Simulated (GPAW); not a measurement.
# Nb3Ru in GPAW: the effect of target pressure

The system is Nb3Ru.

```
Ru Nb
1.0
     0.00000    3.23185    3.23185
     3.23185    0.00000    3.23185
     3.23185    3.23185    0.00000
Ru Nb
1 3
Direct
  0.00000 0.00000 0.00000
  0.50000 0.50000 0.50000
  0.75000 0.75000 0.75000
  0.25000 0.25000 0.25000
```

The cell comes from a database or a generator and needn't be the stable form of this composition.

Alike in all runs:

| Quantity | Value |
| --- | --- |
| Program | GPAW 26.7.0 |
| Task | relaxation of cell and atoms |
| Functional | PBEsol |
| Potentials or basis | PAW data sets generated in the run's folder for this functional |
| Cutoff | 600 eV |
| Basis | pw |
| k mesh | 6 × 6 × 6 |
| Occupations | fermi-dirac, width 0.05 eV |
| Spin | no spin polarisation |

Each run relaxes the cell or the atoms first.

```csv
target pressure,target pressure,relaxed volume (Å³/atom)
0 GPa,-,16.19
2 GPa,2 GPa,16.05
5 GPa,5 GPa,?
10 GPa,10 GPa,15.54
20 GPa,20 GPa,15.00
30 GPa,30 GPa,14.53
```

Q: What does the run with target pressure 5 GPa give?

A: Relaxed volume 15.85 Å³/atom.

Worked out: In Murnaghan's law V^(-B') rises as a straight line in P. The other rows fit best with B' = 3.5, V0 = 16.19 Å³/atom and B0 = 228 GPa, which gives 15.85 Å³/atom at 5 GPa, against the run's 15.85.

Caveats: the real-space grid changes only in steps as the cell moves.

Time and hardware: 6 timed runs behind this (PBEsol cell relaxation; inputs of 4 atoms) needed 80 to 84 s of wall time each (median 82 s), on one thread of AMD EPYC 9R45 (Zen 5). The hosts were shared, so the times are rough.
